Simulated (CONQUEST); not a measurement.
## TaSe2 under changes of volume

One of the cells (23.469 Å³/atom); the others are scaled copies at fixed shape and fractional positions:

```
CELL_PARAMETERS angstrom
3.50985 0.00000 0.00000
0.00000 6.07923 0.00000
0.00000 0.00000 6.59960
ATOMIC_POSITIONS crystal
Ta 0.00000 0.00000 0.00000
Ta 0.50000 0.50000 0.00000
Se 0.00000 0.66667 0.75339
Se 0.50000 0.16667 0.75339
Se 0.00000 0.33333 0.24661
Se 0.50000 0.83333 0.24661
```

The cell is a database's computed one.

- Program: CONQUEST 1.3
- Functional: PBE
- Potentials or basis: PseudoDojo NC PBE, DZ, grid of 36 × 60 × 64 points
- k mesh: 8 × 5 × 4
- Occupations: fermi-dirac, width 0.05 eV
- Spin: no spin polarisation

```csv
volume (Å³/atom),energy over the lowest point (meV/atom),pressure (GPa),largest force (eV/Å)
22.061,63.20,11.1,2.170
22.531,35.11,8.1,1.755
23.000,15.74,5.2,1.369
23.469,4.37,2.7,1.014
23.939,0.00,0.5,0.662
24.408,?,?,?
24.878,9.93,-3.6,0.052
```

Problem. What does the run at 24.408 Å³/atom give?

Solution. Energy over the lowest point 1.89 meV/atom; pressure -1.7 GPa; largest force 0.347 eV/Å.

Worked out: A Birch-Murnaghan fit of order 3 (a polynomial in V^(-2/3)) to the other rows has its minimum at 24.01 Å³/atom with B0 = V·E''(V) = 110 GPa and B' = 4.3 at fixed shape and positions, which overstates the stiffness. It gives 2.07 meV/atom at 24.408 Å³/atom, against the run's 1.89, and -dE/dV = -1.7 GPa, against -1.7.

Energies are extrapolated to zero smearing.

Caveats: the atomic basis is small; this functional lacks dispersion, which binds the layers, so the pressure and a relaxed spacing across them are unreliable; the basis of atomic orbitals isn't converged, which shifts pressures, moduli and gaps; forces of over 1 eV/Å show positions far from the minimum, so gaps and moduli don't describe the material at rest (some runs).

Time and hardware: 7 timed runs behind this (PBE equation of state) needed 96 s to 2.4 min of wall time each (median 1.7 min), on one thread of AMD EPYC 7R43 (Zen 3). Launch command: `OMP_NUM_THREADS=1 Conquest`. The hosts were shared with other jobs, which can slow a run.
